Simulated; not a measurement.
# Rb3Bi: how the settings move a single-point run

Question: which choices in the input matter for Rb3Bi?

Method: reference: DFT, r2SCAN, all-electron PAW with datasets made for the crystal, scalar-relativistic.

### 1 The structure to begin with

The structure is cubic, space group Fm-3m (No. 225). The conventional cell has a = 9.017 Å, b = 9.017 Å, c = 9.017 Å, α = 90.00°, β = 90.00°, γ = 90.00°. Rb (site symmetry -43m) has 4 Rb at 3.90 Å and 4 Bi at 3.90 Å as nearest neighbours. Rb (site symmetry m-3m) has 8 Rb at 3.90 Å as nearest neighbours. Bi (site symmetry m-3m) is surrounded by 8 Rb at 3.90 Å.

As a file:

```
CELL_PARAMETERS angstrom
0.00000 4.50836 4.50836
4.50836 0.00000 4.50836
4.50836 4.50836 0.00000
ATOMIC_POSITIONS crystal
Rb 0.75000 0.75000 0.75000
Rb 0.50000 0.50000 0.50000
Rb 0.25000 0.25000 0.25000
Bi 0.00000 0.00000 0.00000
```

### 2 Reference

input.yaml reads:

```yaml
crystal:
  lattice:
    - [0.0, 4.5083580201, 4.5083580201]
    - [4.5083580201, 0.0, 4.5083580201]
    - [4.5083580201, 4.5083580201, 0.0]
  atoms:
    - { symbol: Rb, position: [0.75, 0.75, 0.75] }
    - { symbol: Rb, position: [0.5, 0.5, 0.5] }
    - { symbol: Rb, position: [0.25, 0.25, 0.25] }
    - { symbol: Bi, position: [0.0, 0.0, 0.0] }
kpoints:
  mp_grid: { grid: [8, 8, 8] }
  band_path:
    path:
      - [0.0, 0.0, 0.0]
      - [0.5, 0.0, 0.5]
      - [0.625, 0.25, 0.625]
      - [0.375, 0.375, 0.75]
      - [0.0, 0.0, 0.0]
      - [0.5, 0.5, 0.5]
      - [0.5, 0.25, 0.75]
      - [0.5, 0.0, 0.5]
    npoints: 8
scf:
  occupations: { method: fermi_dirac, width: 0.05 }
hamiltonian:
  xc: r2scan
  pseudopotentials: { kind: all_electron, datasets: crystal }
output:
  forces: true
  stress: true
  eigenvalues: true
  efg: { contact_densities: true }
```

Run with:

```sh
$ dft run input.yaml --threads 1 --pin off --max-ram 4096MiB --backend cpu --events-out ev --progress --plain --runs-dir out
```

The main lines of its log:

```text
[...]
Basis set: ecut = 240 eV, 1471 PW (Γ), exchange–correlation on 135×135×135 points (27 copies of the dense FFT grid, shifted against one another)
[...]
k-points: 29 of 512
[...]
SCF iter   1: F=—  HF=-829188.622448 eV  |F-HF|=—  |Δ(HF+E_count)|=         —  Δρ=2.31e-2  dr2=4.23e0  dr2_τ=1.22e-2  ethr=1.02e-2  ⟨swp⟩=5.9  Hψ=3969  notcnv=0
preconditioner: auto → Resta (q_TF=auto, 2.134 Å⁻¹)  ε∞=2.3  [insulator: Δε(μ)=1.529 eV  Ē_g=12.472 eV  σ=0.050 eV  W_gap=1.00  n_scr=26 (ndim 8)  ℏωp=14.0 eV  f_vac=0.000  D(μ)=0.00/eV (n_scr^D=0)  ε∞_Penn≈2.3]
SCF iter   2: F=—  HF=-829187.409269 eV  |F-HF|=—  |Δ(HF+E_count)|=    1.21e0  Δρ=9.84e-3  dr2=6.13e-1  dr2_τ=5.12e-3  ethr=1.01e-2  ⟨swp⟩=3.9  Hψ=1771  notcnv=0  defer=5
[...]
SCF iter   9: F=—  HF=-829187.433544 eV  |F-HF|=—  |Δ(HF+E_count)|=   1.86e-7  Δρ=3.09e-6  dr2=1.37e-8  dr2_τ=1.07e-9  ethr=3.10e-10  ⟨swp⟩=3.2  Hψ=1705  notcnv=0  defer=6
SCF iter  10: F=-829187.433548 eV  HF=-829187.433548 eV  |F-HF|=1.17e-7  |Δ(HF+E_count)|=   4.03e-6  Δρ=6.10e-6  dr2=9.75e-9  dr2_τ=2.13e-8  ethr=3.27e-11  ⟨swp⟩=3.8  Hψ=2026  notcnv=0  defer=4
[...]
SCF converged after 10 iterations
Free energy (F): -829187.433548 eV
[...]
E sigma→0 (E₀):  -829187.433490 eV
[...]
Fermi energy:    6.926726 eV
[...]
  P = ⅓ Tr σ = -0.0603 GPa (-0.603 kbar)
[...]
```

Wall time 66 s (1 thread of Arm Neoverse V2, shared host).

### 3 Variant: lower_state_search standard

Changes to input.yaml since step 2:

```diff
@@ -25,2 +25,3 @@
   occupations: { method: fermi_dirac, width: 0.05 }
+  lower_state_search: standard
 hamiltonian:
```

Run with:

```sh
$ dft run input.yaml --threads 1 --pin off --max-ram 4096MiB --backend cpu --events-out ev --progress --plain --runs-dir out
```

Standard output, shortened:

```text
[...]
Rb, Bi: output.efg is read without spin–orbit coupling, which moves field gradients at and beside such atoms by some per cent and up to a factor of two; PAW files take it under magnetization.noncollinear and magnetization.spin_orbit
[...]
Pseudopotentials: kind: all_electron
Pseudopotential: Rb, paw, valence charge 9, recommended cutoff 240 eV (normal), Koelling and Harmon's equation, gaussian nucleus
Pseudopotential: Bi, paw, valence charge 15, recommended cutoff 240 eV (normal), Koelling and Harmon's equation, gaussian nucleus
Functional definition: r2SCAN
[...]
Crystal: 4 atoms, lattice volume = 183.267 Å³
Basis set: ecut = 240 eV, 1471 PW (Γ), exchange–correlation on 135×135×135 points (27 copies of the dense FFT grid, shifted against one another)
Bands: 26, of which v1, the nominal top of the filled ones, is band 21 counted from 1 (20 counted from 0)
Symmetry: 48 space group operations
Space group: Fm-3m (ITA 225), of the structure as read, at distance tolerance 5.7e-5 Å
k-points: 29 of 512
[...]
SCF iter   1: F=—  HF=-829188.622448 eV  |F-HF|=—  |Δ(HF+E_count)|=         —  Δρ=2.31e-2  dr2=4.23e0  dr2_τ=1.22e-2  ethr=1.02e-2  ⟨swp⟩=5.9  Hψ=3969  notcnv=0
[...]
SCF iter  10: F=-829187.433548 eV  HF=-829187.433548 eV  |F-HF|=1.17e-7  |Δ(HF+E_count)|=   4.03e-6  Δρ=6.10e-6  dr2=9.75e-9  dr2_τ=2.13e-8  ethr=3.27e-11  ⟨swp⟩=3.8  Hψ=2026  notcnv=0  defer=4
[...]
NSCF: frozen V_eff on 57 k-points
[...]
Past the cutoffs: a stress includes 0.0010 GPa for waves and charges beyond them, in addition to the slope of what the spheres take
In the spheres:  the bands' charges fall short by 1.4e-6 e at most (sound up to 1e-3)
Fermi energy:    6.926726 eV
[...]
  The terms above E_closure are by the made datasets' own strengths, without shells solved beside the bands.
--- Forces (eV/Å), atoms counted from 1 ---
  atom   1  Rb     0.00000000    -0.00000000    -0.00000000
  atom   2  Rb     0.00000000    -0.00000000    -0.00000000
  atom   3  Rb    -0.00000000     0.00000000    -0.00000000
  atom   4  Bi    -0.00000000     0.00000000     0.00000000
[...]
--- Stress (GPa, compression-positive) ---
       -0.060285      -0.000000      -0.000000
       -0.000000      -0.060285      -0.000000
        0.000000       0.000000      -0.060285
  P = ⅓ Tr σ = -0.0603 GPa (-0.603 kbar)
--- PAW observables at the nuclei: V_zz in 10²¹ V/m², potentials from the cell's mean, atoms counted from 1 ---
  atom   1  Rb V_zz =    +0.000000   η = 0.0000   by run symmetry: forbidden
            electrostatic potential = -5304.391913 V   contact ρ = 361492.269067 e/Å³
  atom   2  Rb V_zz =    -0.000000   η = 0.0000   by run symmetry: forbidden
            electrostatic potential = -5303.320789 V   contact ρ = 361489.440707 e/Å³
  atom   3  Rb V_zz =    +0.000000   η = 0.0000   by run symmetry: forbidden
            electrostatic potential = -5304.391913 V   contact ρ = 361492.269067 e/Å³
  atom   4  Bi V_zz =    -0.000000   η = 0.0000   by run symmetry: forbidden
            electrostatic potential = -17825.683923 V   contact ρ = 17854755.596494 e/Å³
--- Band table (eV; the first three rows and the last of 29) ---
[... band rows left out ...]
[...]
```

It took 63 s on 1 thread of Arm Neoverse V2, shared host.

The changed input (search for lower states) leaves the energy the same to the digits printed.

### 4 Side by side

| run | ending | energy change | pressure (GPa) | gap (eV) | force (eV/Å) | cycles | time |
| --- | --- | --- | --- | --- | --- | --- | --- |
| reference | converged | 0 | -0.1 | 0.54 | 0.00 | 10 | 66 s |
| 1: lower_state_search standard | converged | 0.0 meV/atom | -0.1 | 0.54 | 0.00 | 10 | 63 s |

Residual by cycle in the longest SCF loop of each run; runs are numbered as in the table. The quantity is the density residual dr2, in eV.

```
cycle  reference    run 1
    1       4.23     4.23
    2      0.613    0.613
    3     0.0194   0.0194
    4    0.00391  0.00391
    5     5.1e-4   5.1e-4
    6     1.3e-4   1.3e-4
    7     9.3e-7   9.3e-7
    8     1.3e-7   1.3e-7
    9     1.4e-8   1.4e-8
   10     9.7e-9   9.7e-9
```

The changed input (search for lower states) leaves the energy the same to the digits printed. The gap of the reference lacks spin-orbit coupling, though the cell holds Bi.
